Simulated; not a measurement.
The system is CsCdF3.

```
Cs Cd F
1.0
     4.48681    0.00000    0.00000
     0.00000    4.48681    0.00000
     0.00000    0.00000    4.48681
Cs Cd F
1 1 3
Direct
  0.00000 0.00000 0.00000
  0.50000 0.50000 0.50000
  0.50000 0.50000 0.00000
  0.50000 0.00000 0.50000
  0.00000 0.50000 0.50000
```

The cell is a database's computed one.

Base run:

- Program: an electronic-structure code
- Functional: r2SCAN
- Potentials or basis: built-in PAW
- Cutoff: 500 eV (not typed: the program's choice for these potentials)
- k mesh: 6 × 6 × 6
- Occupations: fermi-dirac, width 0.05 eV
- Spin: no spin polarisation

Its results: band gap on the k mesh 4.13 eV, indirect (least direct gap 5.31 eV); pressure -0.4 GPa.

Question: The run is repeated on the same cell with these changes: functional from r2SCAN to LDA; cutoff from 500 eV (not typed: the program's choice for these potentials) to 420 eV (not typed: the program's choice for these potentials). What comes out?

Answer: Band gap on the k mesh 3.07 eV, indirect (least direct gap 4.17 eV); pressure -4.6 GPa.

r2SCAN gives the wider gap, since meta-GGAs in the generalised Kohn-Sham scheme recover part of the derivative discontinuity.

Caveats: spin-orbit coupling is left out, which moves the levels of the heavy elements; the PAW data sets come from PBE, with cores solved anew for the run's functional, which leaves a small shift of forces and pressure.

Wall time of the runs with 5 atoms in the input: LDA band structure, 8.7 s; r2SCAN band structure, 14 s. They ran on 2 threads of Arm Neoverse V1. Launch command: `dft run input.yaml --threads 2 --pin off --max-ram 5632MiB --backend cpu --events-out ev --progress --plain --runs-dir out`. Each time covers all that its run computed. The hosts were shared, and the program was a development build.
